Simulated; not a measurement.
## All-electron card of YSb

```yaml
crystal:
  lattice:
    - [0.00000, 3.10579, 3.10579]
    - [3.10579, 0.00000, 3.10579]
    - [3.10579, 3.10579, 0.00000]
  atoms:
    - { symbol: Y, position: [0.50000, 0.50000, 0.50000] }
    - { symbol: Sb, position: [0.00000, 0.00000, 0.00000] }
```

Atom numbers follow the list: Y1, Sb2.

Structure from Materials Project entry mp-215 (possibly hypothetical), not relaxed further.

Spin–orbit coupling is left out, though it moves levels of the heavy atoms by tenths of an eV or more.

All numbers are computed: DFT, PBE, all-electron LAPW, scalar-relativistic; DFT, PBE, PAW with the program's default frozen-core files, scalar-relativistic.

For LAPW: a Γ-centred 10×10×10 k mesh, Fermi–Dirac smearing of 0.05 eV, basis error target 0.25 meV/atom, no spin polarisation. PAW takes a cutoff of 420 eV at this cell. The runs share mesh, smearing and spin set-up. Values come from LAPW unless marked.

```json
{
  "Pressure at this cell": "-2.1 kbar",
  "Band gap": "none: bands cross the Fermi level, a metal",
  "Density of states at the Fermi level (0.2 eV bin)": "0.24 states/eV per cell",
  "Löwdin charges (with 0.04 e of the cell spilling out of the atomic basis, so their sizes and signs hang on that basis)": "Y1 0.50, Sb2 -0.46 e",
  "Bader charges (from the PAW run)": "Y1 +1.63, Sb2 -1.63 e",
  "Volume per atom": "29.96 Å³"
}
```

Run times: of two timed runs behind this (inputs of 2 atoms), the shorter took 13 s of wall time and the longer 23 s, on one thread (processor not recorded). The program was a development build.
